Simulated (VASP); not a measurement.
# HfB (Fm-3m) in VASP: further runs, part 2 of 2

VASP 6.6.1.

## Step 3: Single point, PBE

INCAR reads:

```
SYSTEM = HfB
  PREC = Accurate
  ENCUT = 900
  EDIFF = 1E-8
  ISMEAR = 0
  SIGMA = 0.1
  LREAL = .FALSE.
  LASPH = .TRUE.
  NELM = 100
  ALGO = Normal
  ISIF = 2
  LWAVE = .FALSE.
  LCHARG = .FALSE.
  GGA = PE
  ADDGRID = .FALSE.
```

KPOINTS reads:

```
Automatic mesh
0
G
  18 18 18
  0 0 0
```

POSCAR reads:

```
HfB
1.0
    0.0000000000      2.3100000000      2.3100000000
    2.3100000000      0.0000000000      2.3100000000
    2.3100000000      2.3100000000      0.0000000000
Hf B
1 1
Direct
    0.5000000000      0.5000000000      0.5000000000
    0.0000000000      0.0000000000      0.0000000000
```

Potentials or basis: VASP PAW PBE potentials, release 64 (Hf_pv, B_s).

Run with:

```bash
$ cat potpaw_PBE.64/Hf_pv/POTCAR potpaw_PBE.64/B_s/POTCAR > POTCAR
$ mpirun -np 1 vasp_std > vasp.out
```

OUTCAR:

```text
SYSTEM = HfB
   PREC = Accurate
   ENCUT = 900
   EDIFF = 1E-8
   ISMEAR = 0
   LREAL = .FALSE.
   LASPH = .TRUE.
   NELM = 100
   ISIF = 2
   GGA = PE

 ion  position               nearest neighbor table
   1  0.500  0.500  0.500-   2 2.31   2 2.31   2 2.31   2 2.31   2 2.31   2 2.31
   2  0.000  0.000  0.000-   1 2.31   1 2.31   1 2.31   1 2.31   1 2.31   1 2.31

  LATTYP: Found a face centered cubic cell.
 ALAT       =     4.6200000000

  Lattice vectors:

 A1 = (   0.0000000000,   2.3100000000,   2.3100000000)
 A2 = (   2.3100000000,   0.0000000000,   2.3100000000)
 A3 = (   2.3100000000,   2.3100000000,   0.0000000000)

Analysis of symmetry for initial positions (statically):
=====================================================================
 Subroutine PRICEL returns:
 Original cell was already a primitive cell.

 Routine SETGRP: Setting up the symmetry group for a
 face centered cubic supercell.

 Subroutine GETGRP returns: Found 48 space group operations
 (whereof 48 operations were pure point group operations)
 out of a pool of 48 trial point group operations.

The static configuration has the point symmetry O_h .

Analysis of symmetry for dynamics (positions and initial velocities):
=====================================================================
 Subroutine PRICEL returns:
 Original cell was already a primitive cell.

 Routine SETGRP: Setting up the symmetry group for a
 face centered cubic supercell.

 Subroutine GETGRP returns: Found 48 space group operations
 (whereof 48 operations were pure point group operations)
 out of a pool of 48 trial point group operations.

The dynamic configuration has the point symmetry O_h .

 Subroutine INISYM returns: Found 48 space group operations
 (whereof 48 operations are pure point group operations),
 and found     1 'primitive' translations

----------------------------------------------------------------------------------------

                                     Primitive cell

  volume of cell :      24.6528

  direct lattice vectors                    reciprocal lattice vectors
     0.000000000  2.310000000  2.310000000    -0.216450216  0.216450216  0.216450216
     2.310000000  0.000000000  2.310000000     0.216450216 -0.216450216  0.216450216
     2.310000000  2.310000000  0.000000000     0.216450216  0.216450216 -0.216450216

  length of vectors
     3.266833329  3.266833329  3.266833329     0.374902772  0.374902772  0.374902772

  position of ions in fractional coordinates (direct lattice)
     0.500000000  0.500000000  0.500000000
     0.000000000  0.000000000  0.000000000

  ion indices of the primitive-cell ions
   primitive index   ion index
                 1           1
                 2           2

----------------------------------------------------------------------------------------

 KPOINTS: Automatic mesh

Automatic generation of k-mesh.
 Grid dimensions read from file:
 generate k-points for:   18   18   18

 Generating k-lattice:

  Cartesian coordinates                     Fractional coordinates (reciprocal lattice)
    -0.012025012  0.012025012  0.012025012     0.055555556  0.000000000  0.000000000
     0.012025012 -0.012025012  0.012025012     0.000000000  0.055555556  0.000000000
     0.012025012  0.012025012 -0.012025012     0.000000000  0.000000000  0.055555556

  Length of vectors
     0.020827932  0.020827932  0.020827932

  Shift w.r.t. Gamma in fractional coordinates (k-lattice)
     0.000000000  0.000000000  0.000000000

 Subroutine IBZKPT returns following result:
 ===========================================

 Found    195 irreducible k-points:

 Following reciprocal coordinates:
            Coordinates               Weight
  0.000000  0.000000  0.000000      1.000000
  0.055556  0.000000  0.000000      8.000000
  0.111111  0.000000  0.000000      8.000000
  0.166667  0.000000  0.000000      8.000000
  0.222222  0.000000  0.000000      8.000000
  0.277778  0.000000  0.000000      8.000000
[... 16 lines left out ...]
 -0.277778  0.055556  0.000000     24.000000
 -0.222222  0.055556  0.000000     24.000000
 [... further k-points ...]
   k-points           NKPTS =    195   k-points in BZ     NKDIM =    195   number of bands    NBANDS=     10
   number of dos      NEDOS =    301   number of ions     NIONS =      2
   total plane-waves  NPLWV =  32768
   dimension x,y,z NGX =    32 NGY =   32 NGZ =   32
   dimension x,y,z NGXF=    64 NGYF=   64 NGZF=   64
   ions per type =               1   1
   NGX,Y,Z   is equivalent  to a cutoff of  16.28, 16.28, 16.28 a.u.
   NGXF,Y,Z  is equivalent  to a cutoff of  32.57, 32.57, 32.57 a.u.
 SYSTEM =  HfB
   PREC   = accura    normal or accurate (medium, high low for compatibility)
   ISTART =      0    job   : 0-new  1-cont  2-samecut
   ICHARG =      2    charge: 1-file 2-atom 10-const
   ISPIN  =      1    spin polarized calculation?
   LNONCOLLINEAR =      F non collinear calculations
   LSORBIT =      F    spin-orbit coupling
   LASPH  =      T    aspherical Exc in radial PAW
   ENCUT  =  900.0 eV  66.15 Ry    8.13 a.u.   7.99  7.99  7.99*2*pi/ulx,y,z
   NELM   =    100;   NELMIN=  2; NELMDL= -5     # of ELM steps
   EDIFF  = 0.1E-07   stopping-criterion for ELM
   LREAL  =      F    real-space projection
   EDIFFG = 0.1E-06   stopping-criterion for IOM
   NSW    =      0    number of steps for IOM
   IBRION =     -1    ionic relax: 0-MD 1-quasi-New 2-CG
   NFREE  =      0    steps in history (QN), initial steepest desc. (CG)
   ISIF   =      2    stress and relaxation
   ISYM   =      2    0-nonsym 1-usesym 2-fastsym
   POTIM  = 0.5000    time-step for ionic-motion
   TEBEG  =    0.0;   TEEND  =   0.0 temperature during run
   PSTRESS=    0.0 pullay stress
   NELECT =      13.0000    total number of electrons
   NUPDOWN=      -1.0000    fix difference up-down
   EMIN   =  10.00;   EMAX   =-10.00  energy-range for DOS
   EFERMI =   0.00;   METHOD = LEGACY
   ISMEAR =     0;   SIGMA  =   0.10  broadening in eV -4-tet -1-fermi 0-gaus
   EFERMI_NEDOS =   21; number of points for ismear=-14 and -15
   IALGO  =     38    algorithm
   IMIX   =      4    mixing-type and parameters
     AMIX     =   0.40;   BMIX     =  1.00
     AMIX_MAG =   1.60;   BMIX_MAG =  1.00
  volume/ion in A,a.u.               =      12.33        83.18
  Fermi-wavevector in a.u.,A,eV,Ry     =   1.322617  2.499383 23.800871  1.749315
  Thomas-Fermi vector in A             =   2.452285
   LORBIT       =      0    0 simple, 1 ext, 2 COOP (PROOUT), +10 PAW based schemes
   GGA     = PE    functional components
   LHFCALC =     F    Hartree Fock is set to
   AEXX    =    0.0000 exact exchange contribution
   IVDW    =     0    specifies the selected vdW correction
   LEPSILON=     F    determine dielectric tensor
   LRPA    =     F    only Hartree local field effects (RPA)
 non-spin polarized calculation
 Gauss-broadening in eV      SIGMA  =   0.10
  energy-cutoff  :      900.00
  volume of cell :       24.65
 maximum number of plane-waves:      1530
   NGX = 15   NGY = 15   NGZ = 15

 number of electron      13.0000000 magnetization

 Free energy of the ion-electron system (eV)
  ---------------------------------------------------
  ext. energy  EPLUGINS =         0.00000000
  ---------------------------------------------------
  free energy    TOTEN  =       -17.15445293 eV

  energy without entropy =      -17.14930601  energy(sigma->0) =      -17.15187947

 E-fermi :   5.7309     XC(G=0): -12.2674

 val. band max:        5.7168546462   @ k =   0.3889   0.1667   0.0000
 cond. band min:       5.7600088129   @ k =  -0.3889   0.3333   0.0000
 fundamental gap:      0.0431541667
 Fermi energy:         5.7309493550

 k-point     1 :       0.0000    0.0000    0.0000
  band No.  band energies     occupation
      1     -22.5704      2.00000
      2     -22.5704      2.00000
      3     -22.5704      2.00000
      4      -3.8443      2.00000
      5       7.9316      0.00000
      6       7.9316      0.00000
      7       7.9316      0.00000
      8       9.6874      0.00000
      9       9.6874      0.00000
     10       9.6874      0.00000
[... 287 lines left out ...]
 k-point    24 :      -0.2222    0.0556    0.0000
  band No.  band energies     occupation
      1     -22.9294      2.00000
      2     -22.6338      2.00000
      3     -22.5977      2.00000
      4      -2.2397      2.00000
      5       4.8163      2.00000
      6       5.6493      1.75176
      7       5.8162      0.22790
      8       9.3058      0.00000
      9      10.0921      0.00000
     10      11.0834      0.00000

 [... further k-points ...]

------------------------ aborting loop because EDIFF is reached ----------------------------------------

  FORCE on cell =-STRESS in cart. coord.  units (eV):
  Direction    XX          YY          ZZ          XY          YZ          ZX
  --------------------------------------------------------------------------------------
  -------------------------------------------------------------------------------------
  Total        4.7354134      4.7354134      4.7354134      0.0000000      0.0000000     -0.0000000
  in kB      307.7531777    307.7531777    307.7531777      0.0000000      0.0000000     -0.0000000
  external PRESSURE =     307.7531777 kB  Pullay stress =       0.0000000 kB

 VOLUME and BASIS-vectors are now :
 -----------------------------------------------------------------------------
  energy-cutoff  :      900.00
  volume of cell :       24.65
      direct lattice vectors                 reciprocal lattice vectors
     0.000000000  2.310000000  2.310000000    -0.216450216  0.216450216  0.216450216
     2.310000000  0.000000000  2.310000000     0.216450216 -0.216450216  0.216450216
     2.310000000  2.310000000  0.000000000     0.216450216  0.216450216 -0.216450216

 POSITION                                       TOTAL-FORCE (eV/Angst)
 -----------------------------------------------------------------------------------
      2.31000      2.31000      2.31000         0.000000      0.000000      0.000000
      0.00000      0.00000      0.00000        -0.000000     -0.000000     -0.000000
 -----------------------------------------------------------------------------------
    total drift:                               -0.000000     -0.000000      0.000000

  FREE ENERGIE OF THE ION-ELECTRON SYSTEM (eV)
  ---------------------------------------------------
  free  energy   TOTEN  =       -17.1544529252 eV

  energy  without entropy=      -17.1493060097  energy(sigma->0) =      -17.15187947
```

OSZICAR:

```text
N       E                     dE             d eps       ncg     rms          rms(c)
DAV:   1     0.354012014819E+02    0.35401E+02   -0.94860E+03  4770   0.203E+03
DAV:   2    -0.168819076368E+02   -0.52283E+02   -0.49439E+02  5946   0.386E+02
DAV:   3    -0.188076027265E+02   -0.19257E+01   -0.18491E+01  6206   0.661E+01
DAV:   4    -0.188314553155E+02   -0.23853E-01   -0.23761E-01  6094   0.450E+00
DAV:   5    -0.188316610800E+02   -0.20576E-03   -0.20551E-03  5938   0.334E-01    0.665E+01
DAV:   6    -0.172252963262E+02    0.16064E+01   -0.54046E+00  6500   0.396E+01    0.423E+01
DAV:   7    -0.171816400701E+02    0.43656E-01   -0.92011E-01  6790   0.117E+01    0.959E+00
DAV:   8    -0.171544560863E+02    0.27184E-01   -0.12567E-01  6546   0.567E+00    0.807E-01
DAV:   9    -0.171544471993E+02    0.88869E-05   -0.19476E-03  5000   0.440E-01    0.211E-01
DAV:  10    -0.171544538464E+02   -0.66471E-05   -0.82271E-05  6644   0.156E-01    0.288E-02
DAV:  11    -0.171544532103E+02    0.63607E-06   -0.17968E-06  6312   0.145E-02    0.100E-02
DAV:  12    -0.171544528871E+02    0.32318E-06   -0.75422E-07  6336   0.174E-02    0.136E-03
DAV:  13    -0.171544529253E+02   -0.38239E-07   -0.48256E-09  3136   0.849E-04    0.881E-04
DAV:  14    -0.171544529252E+02    0.16007E-09   -0.22178E-09  2904   0.166E-03
   1 F= -.17154453E+02 E0= -.17151879E+02  d E =-.514692E-02
```

Run time: 35 s. Hardware: 1 thread of Intel Xeon 6975P-C (Granite Rapids), shared host; peak memory 0.28 GiB.

Results:

| Item | Value |
| --- | --- |
| Free energy | -17.1545 eV |
| Pressure | 30.8 GPa |
| Band gap on the k mesh | none (metal or under the smearing width) |

Levels at points of the mesh, in eV from the Fermi level:
```csv
k point,band 5,band 6,band 7,band 8,band 9,band 10
"(0.00, 0.00, 0.00)",2.20,2.20,2.20,3.96,3.96,3.96
"(0.50, 0.00, 0.00)",-4.06,-1.37,-1.37,6.54,6.54,7.59
"(0.50, 0.50, 0.00)",-1.10,-0.91,2.37,2.37,6.26,7.91
```

Caveat: the pressure on the cell as given is tens of GPa.

## Step 4: For comparison

An earlier run on the cell as given: functional PBE; potentials or basis VASP PAW PBE potentials, release 64 (Hf_pv, B); cutoff 520 eV; k mesh 10 × 10 × 10; occupations fermi-dirac, width 0.05 eV; no spin polarisation.

- Pressure: 30.5 GPa
- Band gap on the k mesh: none (metal or under the smearing width)

## Step 5: Summary

| potentials or basis | k mesh | cutoff (eV) | smearing | mesh quality | gap on the mesh (eV) | pressure (GPa) |
| --- | --- | --- | --- | --- | --- | --- |
| VASP PAW PBE potentials, release 64 (Hf_sv_GW, B_GW) | 5 × 5 × 5 | 450 | gaussian 0.02 eV | coarse | none | 31.2 |
| VASP PAW PBE potentials, release 64 (Hf_pv, B_s) | 18 × 18 × 18 | 900 | gaussian 0.1 eV | not flagged | none | 30.8 |
| VASP PAW PBE potentials, release 64 (Hf_pv, B) | 10 × 10 × 10 | 520 | fermi-dirac 0.05 eV | not flagged | none | 30.5 |

Alike in all rows: task single point; level PBE; no spin polarisation; cell as given.

Caveats: some runs use coarse meshes; the pressure on the cell as given is tens of GPa.

Absolute energies hang on the potentials; compare differences alone.
